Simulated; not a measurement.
# Straining AlRu

Level of theory: DFT r2SCAN, scalar-relativistic, plane waves, PAW. (500 eV cutoff, 18×18×18 k-mesh, Gaussian smearing of 0.10 eV, no spin polarisation)

Reference structure (relaxed):

```yaml
crystal:
  lattice:
    - [2.98250, 0.00000, 0.00000]
    - [0.00000, 2.98250, 0.00000]
    - [0.00000, 0.00000, 2.98250]
  atoms:
    - { symbol: Al, position: [0.00000, 0.00000, 0.00000] }
    - { symbol: Ru, position: [0.50000, 0.50000, 0.50000] }
```

Deformation: biaxial strain in the a-b plane, with the length and tilt of c and the atoms relaxed, all within the symmetry that the strain leaves. Energies are extrapolated to zero smearing.

| strain (%) | ΔE (meV/atom) | a (Å) | b (Å) | c (Å) |
| --- | --- | --- | --- | --- |
| -4.5 | 66.4 | 2.848 | 2.848 | 3.121 |
| -3.0 | 28.8 | 2.893 | 2.893 | 3.070 |
| -1.5 | 7.0 | 2.938 | 2.938 | 3.024 |
| +0.0 | 0.0 | 2.982 | 2.982 | 2.982 |
| +1.5 | 6.9 | 3.027 | 3.027 | 2.943 |
| +3.0 | 25.9 | 3.072 | 3.072 | 2.908 |
| +4.5 | 56.5 | 3.117 | 3.117 | 2.878 |

(1) What stiffness (1/V) d²E/dε² at zero strain does a cubic fit over all points give?

(2) How does the free axis c answer a small strain?

## Answers

(1) A cubic fit gives (1/V) d²E/dε² = 732 GPa at zero strain (twice the biaxial modulus).

(2) Between the innermost points its strain is -0.90 times the applied one.

Cost: 7 runs of about 12 core-minutes in all, on Arm Neoverse V1 (shared hosts).